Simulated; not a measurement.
## What DFT gives for SrSiN2

```yaml
crystal:
  lattice:
    - [6.04898, 0.00000, 0.00000]
    - [0.00000, 7.37277, 0.00000]
    - [-2.21866, 0.00000, 5.10355]
  atoms:
    - { symbol: Sr, position: [0.33926, 0.57235, 0.17561] }
    - { symbol: Sr, position: [0.66074, 0.07235, 0.32439] }
    - { symbol: Sr, position: [0.66074, 0.42765, 0.82439] }
    - { symbol: Sr, position: [0.33926, 0.92765, 0.67561] }
    - { symbol: Si, position: [0.10780, 0.14190, 0.06710] }
    - { symbol: Si, position: [0.89220, 0.64190, 0.43290] }
    - { symbol: Si, position: [0.89220, 0.85810, 0.93290] }
    - { symbol: Si, position: [0.10780, 0.35810, 0.56710] }
    - { symbol: N, position: [0.20960, 0.59050, 0.58470] }
    - { symbol: N, position: [0.79040, 0.09050, 0.91530] }
    - { symbol: N, position: [0.79040, 0.40950, 0.41530] }
    - { symbol: N, position: [0.20960, 0.90950, 0.08470] }
    - { symbol: N, position: [0.21920, 0.22520, 0.38450] }
    - { symbol: N, position: [0.78080, 0.72520, 0.11550] }
    - { symbol: N, position: [0.78080, 0.77480, 0.61550] }
    - { symbol: N, position: [0.21920, 0.27480, 0.88450] }
```

Method: r2SCAN, no spin polarisation; PAW, plane waves to 500 eV, 5×4×5 Γ-centred mesh, fermi-dirac occupations (width 0.1 eV), atoms fixed.

**Stress.** The pressure is -5.5 GPa (compression positive), so with the atoms held at these fractions the cell would first shrink; the forces are large, so a full relaxation may end otherwise. The principal stresses -6.4, -5.2, -5.0 GPa differ, so its shape would change too.
**Forces.** The largest is on N10 (and as large on other atoms): 0.91 eV/Å, components (0.70, -0.48, 0.32). It makes 44° with the line to a nearest neighbour, Si5 at 1.80 Å, pointing towards it.
**Electronic structure.** The gap on the k mesh is 3.25 eV; the mesh may miss the band edges, so the true gap of this level can be smaller.
**Charges.** Bader charges in e: Sr +1.55, Si +3.11, N -2.33. In the mean Si gives up most and N takes most.
**Formation energy.** -1.38 eV an atom against the elements' usual phases (free molecules for gases, crystals otherwise, with no correction for O₂ or N₂), so it is bound against them; other compounds may still compete. Relaxing would lower it.

Origin: a database entry at a rescaled volume. Caveats: an odd or shifted mesh can miss the band edges, so this level's true gap may be smaller.

Cost: the run behind this (16 atoms in its input) took 3.6 min (wall time) on one thread (processor not recorded). The program was a development build.
